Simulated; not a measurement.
ZnSnN₂ from a database of computed structures, 16 atoms and 144 valence electrons in a cell of about 215 Å³, was run 8 times in a plane-wave code, each time on 1 × NVIDIA H100 80GB HBM3 with 2 threads of AMD EPYC 7R13 Processor (Zen 3) (shared host).

| run | k mesh | irreducible k | cutoff (eV) | plane waves | bands | SCF iterations | wall time | peak host memory (GiB) |
| --- | --- | --- | --- | --- | --- | --- | --- | --- |
| relaxation, PBE | 4×4×4 | 27 | 420 | 4359 | 88 | 48 | 11 s | 1.3 |
| relaxation, r2SCAN | 4×4×4 | 27 | 500 | 5491 | 88 | 34 | ? | ? |
| bands, PBE | 4×4×6 | 36 | 420 | 4223 | 80 | 8 | ? | ? |
| single point, r2SCAN | 4×4×6 | 36 | 500 | 5491 | 80 | 9 | 7.4 s | 1.5 |
| single point, HSE06 | 4×2×4 | 18 | 420 | 4223 | 80 | 23 | ? | ? |
| single point, PBE+SOC | 4×4×6 | 36 | 420 | 4223 | 160 | 11 | ? | ? |
| field response, r2SCAN | 4×4×4 | 36 | 500 | 5491 | 88 | 17 | 3 min | 12 |
| single point, PBE0 | 4×2×4 | 18 | 420 | 4223 | 80 | 24 | 99 s | 3.9 |

Task: Estimate the missing times and memories.

Result:
```csv
run,wall time,peak host memory (GiB)
"bands, PBE",9.5 s,1.2
"single point, HSE06",100 s,3.9
"relaxation, r2SCAN",11 s,1.3
"single point, PBE+SOC",9.6 s,1.5
```

Only the levels marked +SOC include spin-orbit coupling.
